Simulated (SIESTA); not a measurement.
Crystal: Mn3ZnN.

```xyz
5
Lattice="3.9020 0.0000 0.0000 0.0000 3.9020 0.0000 0.0000 0.0000 3.9020" Properties=species:S:1:pos:R:3 pbc="T T T"
Zn    0.0000    0.0000    0.0000
Mn    1.9510    1.9510    0.0000
Mn    1.9510    0.0000    1.9510
Mn    0.0000    1.9510    1.9510
N     1.9510    1.9510    1.9510
```

```yaml
Program: SIESTA 5.4.2
Task: single point
Functional: PBE
Potentials_or_basis: PseudoDojo 0.4 standard (PBE files)
Basis: DZP (energy shift 0.003 Ry; two zetas on semicore shells)
Grid_cutoff: 800 Ry
Energy_shift: 0.003 Ry
k_mesh: 7 × 7 × 7
Occupations: fermi-dirac, width 0.05 eV
Spin: collinear spin, ferromagnetic start
Starting_moments: "[0.0, 4.0, 4.0, 4.0, 0.0] μB"
```

On this cell: pressure 0.0 GPa; largest force zero by symmetry; net moment 8.41 μB per cell; site moments Zn -0.50; Mn +3.01; N -0.11 μB; band gap on the k mesh none (metal or under the smearing width).

The same run follows on a disturbed copy (atoms moved at random, drawn with an rms of 0.05 Å):

```xyz
5
Lattice="3.9020 0.0000 0.0000 0.0000 3.9020 0.0000 0.0000 0.0000 3.9020" Properties=species:S:1:pos:R:3 pbc="T T T"
Zn   -0.0125    0.0123    0.0511
Mn    1.9188    1.9585    0.0089
Mn    1.9713   -0.0127    1.9686
Mn    0.0273    1.9535    1.9257
N     1.9532    1.9532    1.9653
```

Problem. What changes?

Solution. The energy (extrapolated to zero smearing) moves by +5.8 meV/atom; pressure -0.2 GPa; largest force 0.706 eV/Å; net moment 8.39 μB per cell; site moments Zn -0.50; Mn +3.00, +2.99; N -0.11 μB; band gap on the k mesh none (metal or under the smearing width).

Forces on the atoms (eV/Å):
```
Zn   0.046 -0.044 -0.282
Mn   0.318 -0.072 -0.017
Mn  -0.100  0.352 -0.022
Mn  -0.629 -0.030  0.320
N    0.362 -0.209 -0.001
```

Stress tensor (GPa, compression positive):
```
-0.21 -0.03  0.06
-0.03 -0.20  0.12
 0.06  0.12 -0.06
```

Caveats: short orbitals over semicore shells can move pressures by several GPa; the valence orbitals were made in a potential fitted to the semicore shell under them, which widens gaps by tenths of an eV or more; the basis of atomic orbitals isn't converged, which shifts pressures, moduli and gaps; only a ferromagnetic start was run, and an antiferromagnetic order may lie lower in energy.

Cost: of two timed runs behind this (PBE single point; inputs of 5 atoms), the shorter took 4.1 min of wall time and the longer 6.8 min, on one thread of Intel Xeon 6975P-C (Granite Rapids). Launch command of the longer: `siesta Mn3ZnN.fdf > Mn3ZnN.out 2>&1`. The hosts were shared with other jobs, which can slow a run.
